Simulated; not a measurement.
# CuCl: what changed settings do

Aim: change settings of a sound input for CuCl at random, sound and unsound, see how each run ends, and step back from each failure until it runs.

Program: an electronic-structure code. Level of theory: DFT PBE, scalar-relativistic, plane waves, PAW for the reference; the trials change it, as their inputs show. These are calculated values, not measurements.

6 further runs of the same task are left out: 6 set aside as unsound or not needed.

### Step 1. The starting structure

It takes space group Fm-3m (No. 225, cubic). The conventional cell has a = 5.112 Å, b = 5.112 Å, c = 5.112 Å, α = 90.00°, β = 90.00°, γ = 90.00°. Cu (site symmetry m-3m) has 6 Cl at 2.56 Å as nearest neighbours. Cl (site symmetry m-3m) has 6 Cu at 2.56 Å as nearest neighbours.

Structure file:

```
Cu Cl
1.0
     0.00000    2.55590    2.55590
     2.55590    0.00000    2.55590
     2.55590    2.55590    0.00000
Cu Cl
1 1
Direct
  0.00000 0.00000 0.00000
  0.50000 0.50000 0.50000
```

Source of the structure: the Materials Project (structure only). It is taken as it stands there.

### Step 2. The reference input

input.yaml reads:

```yaml
crystal:
  lattice:
    - [0.0, 2.555898, 2.555898]
    - [2.555898, 0.0, 2.555898]
    - [2.555898, 2.555898, 0.0]
  atoms:
    - { symbol: Cu, position: [0.0, 0.0, 0.0], spin: 1.0 }
    - { symbol: Cl, position: [0.5, 0.5, 0.5] }
basis:
  ecutwfc: 420
kpoints:
  mp_grid: { grid: [6, 6, 6] }
hamiltonian:
  xc: pbe
scf:
  occupations: { method: gaussian, width: 0.1 }
  lower_state_search: "off"
output:
  forces: true
  stress: true
  eigenvalues: true
  populations: true
magnetization:
  spin_polarized: true
```

It was run beforehand and gave: -3852.5354 eV/atom at zero smearing, pressure 0.98 GPa, largest force 0.000 eV/Å, gap on the mesh 0.31 eV, in 14 SCF cycles and 5.3 s.

Settings here are deliberately varied, not converged. Energies are extrapolated to zero smearing. Many trials also carry a cap on SCF cycles, which stays when other changes are undone.

### Step 3. Trial 1

input.yaml reads:

```yaml
crystal:
  lattice:
    - [0.0, 2.555898, 2.555898]
    - [2.555898, 0.0, 2.555898]
    - [2.555898, 2.555898, 0.0]
  atoms:
    - { symbol: Cu, position: [0.0, 0.0, 0.0] }
    - { symbol: Cl, position: [0.5, 0.5, 0.5] }
basis:
  ecutwfc: 420
kpoints:
  mp_grid: { grid: [6, 6, 6] }
hamiltonian:
  xc: pbe
  dispersion: d3bj
scf:
  occupations: { method: gaussian, width: 0.1 }
  max_iter: 80
output:
  forces: true
  stress: true
  eigenvalues: true
relax:
  adjacent_minimum: "off"
  f_tol: 0.02
md:
  timestep: 1.0
  n_steps: 3
  ensemble: nve
  temperature: 300
  initial_velocities: maxwell_boltzmann
  seed: 43
```

The run is started by

```sh
$ dft run input.yaml --threads 1 --pin off --max-ram 1331MiB --backend cpu --events-out ev --progress --plain --runs-dir out
```

The log of the run:

```text
Error: YAML parse error: relax, md: an input makes one kind of run: give each of these sections an input of its own (the manual's quickstart, § A run on a saved structure, says how one follows another)
```

Wall time 0.04 s (1 thread, shared host); peak memory 0.05 GiB.

The program refuses the input.

### Step 4. Trial 1, with the task set back

Changes to input.yaml since step 3:

```diff
@@ -22,11 +22 @@
   eigenvalues: true
-relax:
-  adjacent_minimum: "off"
-  f_tol: 0.02
-md:
-  timestep: 1.0
-  n_steps: 3
-  ensemble: nve
-  temperature: 300
-  initial_velocities: maxwell_boltzmann
-  seed: 43
```

The run is started by

```sh
$ dft run input.yaml --threads 1 --pin off --max-ram 1331MiB --backend cpu --events-out ev --progress --plain --runs-dir out
```

The log of the run, cut to the lines that bear on the results:

```text
[...]
SCF converged after 6 iterations
Free energy (F): -7705.742469 eV
[...]
E sigma→0 (E₀):  -7705.742396 eV
Entropy (-TS):   -0.000146 eV (-0.073 meV/atom)
Fermi energy:    9.894195 eV
[...]
--- Forces (eV/Å), atoms counted from 1 ---
  atom   1  Cu    -0.00000000     0.00000000     0.00000000
  atom   2  Cl     0.00000000    -0.00000000    -0.00000000
[...]
--- Stress (GPa, compression-positive) ---
       -2.295241       0.000000      -0.000000
        0.000000      -2.295241       0.000000
        0.000000       0.000000      -2.295241
  P = ⅓ Tr σ = -2.2952 GPa (-22.952 kbar)
--- Band table (eV; the first three rows and the last of 16) ---
  k-point 0: bands = ["-101.2682", "-58.7054", "-58.7054", "-58.7054", "-7.5397", "6.1166", "6.1166", "6.1166", "8.0895", "8.0895", "8.0895", "8.1216", "8.1216", "10.0160", "18.9857", "18.9857", "18.9857"]
[...]
```

Wall time 2 s (1 thread of an x86-64 CPU, shared host); peak memory 0.3 GiB.

The run converges in 6 SCF iterations on 16 irreducible k-points: pressure -2.30 GPa, gap between the k-points 0.31 eV.

### Step 5. Trial 2

input.yaml reads:

```yaml
crystal:
  lattice:
    - [0.0, 2.555898, 2.555898]
    - [2.555898, 0.0, 2.555898]
    - [2.555898, 2.555898, 0.0]
  atoms:
    - { symbol: Cu, position: [0.0, 0.0, 0.0] }
    - { symbol: Cl, position: [0.5, 0.5, 0.5] }
basis:
  ecutwfc: 210
kpoints:
  mp_grid: { grid: [2, 2, 2], shift: [0.5, 0.5, 0.5] }
hamiltonian:
  xc: pbe
scf:
  occupations: { method: tetrahedron }
  mixing: { algorithm: broyden, ndim: 20 }
  max_iter: 87
output:
  forces: true
  stress: true
  eigenvalues: true
magnetization:
  spin_polarized: true
```

The run is started by

```sh
$ dft run input.yaml --threads 1 --pin off --max-ram 1331MiB --backend cpu --events-out ev --progress --plain --runs-dir out
```

The log of the run, cut to the lines that bear on the results:

```text
Warning: output.forces, output.stress, relax.cell or npt_langevin: where a Kohn–Sham band that disperses or a degenerate level is filled in part under the method tetrahedron, the forces or the stress that this run publishes need not agree with its energy (scf.occupations.method in the [...]
Warning: basis.ecutwfc = 210 eV is below the records' recommended 420 eV, and the density's cutoff is lower with it unless basis.ecutrho_ratio is high enough to keep the records' density cutoff: compare with a run at a higher cutoff
Warning: crystal.symmetry: narrowed to the stabiliser of the k-point mesh — unitary ops 48 → 12; excluded 36 operations that carry a point of the 2×2×2 mesh (shift [0.5, 0.5, 0.5]) off the mesh (the run samples exactly the mesh kpoints.mp_grid names, as under crystal.symmetry.detect: [...]
Warning: RAYON_NUM_THREADS=1 ignored (pool sized by the plan → 1); use --threads N
band count auto-derived: 20 (N_el = 26.0; filled up to band 13; 17 by the electrons, moments and atoms)
[...]
Pseudopotentials: kind: paw
Pseudopotential: Cu, paw, valence charge 19, recommended cutoff 420 eV (normal), Cu.paw
Pseudopotential: Cl, paw, valence charge 7, recommended cutoff 420 eV (normal), Cl.paw
Functional definition: PBE
[...]
Crystal: 2 atoms, lattice volume = 33.393 Å³
[...]
SCF iter   9: F=-7694.909712 eV  HF=-7694.909712 eV  |F-HF|=1.41e-10  |Δ(HF+E_count)|=   4.44e-8  Δρ=1.16e-6 (↑1.16e-6 ↓1.16e-6)  dr2=1.03e-9  dr2_m=0.00e0  M=0.000 μB ∫|m|=0.000 μB  ethr=3.85e-10  ⟨swp⟩=6.0  Hψ=152  notcnv=0
[...]
this state was not tested for a lower state beside it, because cold or Methfessel-Paxton smearing, or corrected tetrahedra, fill the levels in a way that the test cannot read (fill_not_monotonic; see scf.lower_state_search)
SCF converged after 9 iterations
Magnetization: 0.0000 μB (13.0000 up, 13.0000 down)
Absolute magnetization: 0.0000 μB (∫|ρ↑−ρ↓|)
Spin contamination: 0.0000 ħ² per cell (⟨S²⟩ above its minimum at these occupations)
Per-site moments (μB) at R_I (Å): [(0.0, 1.054307925), (0.0, 1.054307925)]
Free energy (F): -7694.909712 eV
[...]
E sigma→0 (E₀):  -7694.909712 eV
Fermi energy:    7.912336 eV
[...]
--- Forces (eV/Å), atoms counted from 1 ---
  atom   1  Cu    -0.00000000     0.00000000    -0.00000000
  atom   2  Cl     0.00000000    -0.00000000     0.00000000
[...]
--- Stress (GPa, compression-positive) ---
        4.155305      -5.291077      -5.291077
       -5.291077       4.155305      -5.291077
       -5.291077      -5.291077       4.155305
  P = ⅓ Tr σ = 4.1553 GPa (41.553 kbar)
--- Band table (eV) ---
  k-point 0 ↑: bands = ["-103.5138", "-60.9454", "-60.9449", "-60.9449", "-7.2789", "3.7709", "5.1337", "5.1337", "7.0517", "7.0517", "7.1277", "7.9123", "7.9123", "12.3174", "16.5256", "17.5327", "17.5327", "20.7473", "20.7473", "21.7313"]
[...]
```

Run time: 1 s. Hardware: 1 thread of an x86-64 CPU, shared host; peak memory 0.26 GiB.

The run converges in 9 SCF iterations on 2 irreducible k-points: energy 5.08 eV per atom above the reference, pressure 4.16 GPa, gap between the k-points 4.41 eV, cell moment 0.00 μB. It warns that the cutoff lies under the recommended one; that no starting moments were given; that the state wasn't tested for a lower one; that the mesh lowers the symmetry; that forces and stress under tetrahedra may miss the energy's slope.

### Step 6. Trial 3

input.yaml reads:

```yaml
crystal:
  lattice:
    - [0.0, 2.555898, 2.555898]
    - [2.555898, 0.0, 2.555898]
    - [2.555898, 2.555898, 0.0]
  atoms:
    - { symbol: Cu, position: [0.0, 0.0, 0.0] }
    - { symbol: Cl, position: [0.5, 0.5, 0.5] }
basis:
  ecutwfc: "42 Ry"
kpoints:
  mp_grid: { grid: [6, 6, 6] }
hamiltonian:
  xc: pbe
  pseudopotentials: { kind: paw, accuracy: perfect }
scf:
  occupations: { method: gaussian, width: 0.1 }
  max_iter: 79
output:
  forces: true
  stress: true
  eigenvalues: true
```

The run is started by

```sh
$ dft run input.yaml --threads 1 --pin off --max-ram 1331MiB --backend cpu --events-out ev --progress --plain --runs-dir out
```

The log of the run:

```text
Error: YAML parse error: error: line 15 column 44: unknown variant `perfect`, expected one of standard, stringent, lanthanide_3plus
  --> <input>:15:44
   |
13 | hamiltonian:
14 |   xc: pbe
15 |   pseudopotentials: { kind: paw, accuracy: perfect }
   |                                            ^ unknown variant `perfect`, expected one of standard, stringent, lanthanide_3plus
16 | scf:
17 |   occupations: { method: gaussian, width: 0.1 }
   |
```

It took 0.04 s on 1 thread, shared host; peak memory 0.05 GiB.

The program refuses the input.

### Step 7. Trial 3, with the potentials set back

Changes to input.yaml since step 6:

```diff
@@ -14,3 +14,2 @@
   xc: pbe
-  pseudopotentials: { kind: paw, accuracy: perfect }
 scf:
```

The run is started by

```sh
$ dft run input.yaml --threads 1 --pin off --max-ram 1331MiB --backend cpu --events-out ev --progress --plain --runs-dir out
```

The log of the run, cut to the lines that bear on the results:

```text
Warning: RAYON_NUM_THREADS=1 ignored (pool sized by the plan → 1); use --threads N
[...]
Pseudopotentials: kind: paw
Pseudopotential: Cu, paw, valence charge 19, recommended cutoff 420 eV (normal), Cu.paw
Pseudopotential: Cl, paw, valence charge 7, recommended cutoff 420 eV (normal), Cl.paw
Functional definition: PBE
[...]
Crystal: 2 atoms, lattice volume = 33.393 Å³
Basis set: ecut = 571.4391111657479 eV, 1037 PW (Γ), exchange–correlation on 60×60×60 points (8 copies of the dense FFT grid, shifted against one another)
Bands: 17, of which v1, the nominal top of the filled ones, is band 13 counted from 1 (12 counted from 0)
Symmetry: 48 space group operations
Space group: Fm-3m (ITA 225), of the structure as read, at distance tolerance 3.2e-5 Å
k-points: 16 of 216
[...]
SCF iter   1: F=—  HF=-7705.075292 eV  |F-HF|=—  |Δ(HF+E_count)|=         —  Δρ=2.61e-3  dr2=1.99e-3  ethr=1.77e-3  ⟨swp⟩=5.1  Hψ=1262  notcnv=0
[...]
SCF iter   6: F=-7705.075250 eV  HF=-7705.075250 eV  |F-HF|=4.82e-9  |Δ(HF+E_count)|=   1.02e-7  Δρ=7.41e-6  dr2=7.88e-9  ethr=3.85e-10  ⟨swp⟩=3.7  Hψ=1103  notcnv=0
[...]
SCF converged after 6 iterations
Free energy (F): -7705.075250 eV
[...]
E sigma→0 (E₀):  -7705.075179 eV
Entropy (-TS):   -0.000143 eV (-0.071 meV/atom)
Fermi energy:    9.892851 eV
[...]
--- Forces (eV/Å), atoms counted from 1 ---
  atom   1  Cu    -0.00000000    -0.00000000    -0.00000000
  atom   2  Cl     0.00000000    -0.00000000    -0.00000000
[...]
--- Stress (GPa, compression-positive) ---
        0.961660       0.000000       0.000000
        0.000000       0.961660      -0.000000
        0.000000       0.000000       0.961660
  P = ⅓ Tr σ = 0.9617 GPa (9.617 kbar)
--- Band table (eV; the first three rows and the last of 16) ---
  k-point 0: bands = ["-101.2717", "-58.7087", "-58.7087", "-58.7087", "-7.5411", "6.1151", "6.1151", "6.1151", "8.0877", "8.0877", "8.0877", "8.1199", "8.1199", "10.0155", "18.9836", "18.9836", "18.9836"]
[...]
```

Run time: 2.4 s. Hardware: 1 thread of an x86-64 CPU, shared host; peak memory 0.31 GiB.

The run converges in 6 SCF iterations on 16 irreducible k-points: energy 2.16 meV per atom below the reference, pressure 0.96 GPa, gap between the k-points 0.31 eV.

(Part 1 of 2 ends here.)
